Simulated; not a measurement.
**All-electron card of CoSi2**

```
CELL_PARAMETERS angstrom
0.00000 2.65642 2.65642
2.65642 0.00000 2.65642
2.65642 2.65642 0.00000
ATOMIC_POSITIONS crystal
Co 0.00000 0.00000 0.00000
Si 0.75000 0.75000 0.75000
Si 0.25000 0.25000 0.25000
```

Atoms are numbered in the order listed.

Conventional cell: a = 5.313 Å, b = 5.313 Å, c = 5.313 Å, α = 90.00°, β = 90.00°, γ = 90.00°. Co (atom 1) is surrounded by 8 Si at 2.30 Å. Si (atom 2) is surrounded by 4 Co at 2.30 Å.

The cell is the one relaxed in the Materials Project (mp-2379), not relaxed further here; entries there can be hypothetical.

Spin polarisation is left out, and whether a magnetic state lies lower isn't shown here.

All numbers are computed: DFT, r2SCAN, all-electron LAPW, scalar-relativistic; DFT, r2SCAN, PAW with the program's default frozen-core files, scalar-relativistic.

For LAPW: a Γ-centred 13×13×13 k mesh, Fermi–Dirac smearing of 0.05 eV, basis error target 0.5 meV/atom, no spin polarisation. PAW takes a cutoff of 500 eV at this cell (files made with PBE, cores remade for this functional). The runs share mesh, smearing and spin set-up. Values come from LAPW unless marked.

| Quantity | Value |
| --- | --- |
| Pressure at this cell | 3.0 kbar |
| Band gap | none: with an odd electron count and no spin polarisation the bands can't all be full, a metal in this set-up (spin order or a larger cell could open a gap) |
| Density of states at the Fermi level (0.2 eV bin) | 0.97 states/eV per cell |
| Löwdin charges (with 0.35 e of the cell spilling out of the atomic basis, so their sizes and signs hang on that basis) | Co1 0.34, Si2 0.00 e |
| Bader charges (from the PAW run) | Co1 -1.14, Si2 +0.57 e |
| Volume per atom | 12.50 Å³ |

Timing: of two timed runs behind this (inputs of 3 atoms), the shorter needed 53 s of wall time and the longer 57 s, on one thread (processor not recorded). The program was a development build.
